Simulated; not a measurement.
CdO2:

```
Cd O
1.0
     3.47623    0.00000    0.00000
    -1.73811    3.01050    0.00000
     0.00000    0.00000    4.14808
Cd O
1 2
Direct
  0.00000 0.00000 0.00000
  0.33333 0.66667 0.24422
  0.66667 0.33333 0.75578
```

The cell comes from a database or a generator and needn't be the stable form of this composition.

- Program: an electronic-structure code
- Task: relaxation of cell and atoms
- Functional: BLYP
- Dispersion: D3(BJ)
- Potentials or basis: built-in PAW
- Cutoff: 420 eV (not typed: the program's choice for these potentials)
- k mesh: 9 × 9 × 7
- Occupations: fermi-dirac, width 0.05 eV
- Spin: no spin polarisation

At the start: volume 14.47 Å³/atom.

Question: How do energy, volume and symmetry change on relaxing?

Answer: It ends after 11 steps and the volume is 12.28 Å³/atom (-15.2 %); space group P-3m1 (No. 164, to 0.05 Å).

Step by step:
```csv
step,energy change (eV),largest force (eV/Å),volume (Å³)
1,0.0000,0.1205,43.41
2,-0.1566,0.1793,39.86
3,-0.2292,0.0210,37.43
4,-0.2367,0.0033,36.91
5,-0.2360,0.0036,37.14
6,-0.2239,0.0035,37.14
7,-0.2261,0.0029,36.83
8,-0.2260,0.0002,36.85
9,-0.2246,0.0002,36.85
10,-0.2247,0.0001,36.83
11,-0.2246,0.0000,36.83
```

Final structure:
```
Cd O
1.0
     3.41657    0.00000    0.00000
    -1.70829    2.95884    0.00000
     0.00000    0.00000    3.64339
Cd O
1 2
Cartesian
  0.0000 0.0000 0.0000
  0.0000 1.9726 1.0304
  1.7083 0.9863 2.6130
```

Caveat: the volume moved by over 15 %; the plane-wave basis is chosen anew once the cell has moved, so the energies of steps on either side of that aren't comparable; the pressure holds a Pulay correction of +0.8 GPa for the finite cutoff; pairwise dispersion overbinds metals, which lowers pressure and volume; the PAW data sets come from PBE, with cores solved anew for the run's functional, which leaves a small shift of forces and pressure.

Run time: the BLYP+D3(BJ) cell relaxation behind this (3 atoms in its input) needed 18 s of wall time on 2 threads of Arm Neoverse V1, with a peak memory of 0.37 GiB. Launch command: `dft run input.yaml --threads 2 --pin off --max-ram 5632MiB --backend cpu --events-out ev --progress --plain --runs-dir out`. The host was shared, so the time is rough. The program was a development build.
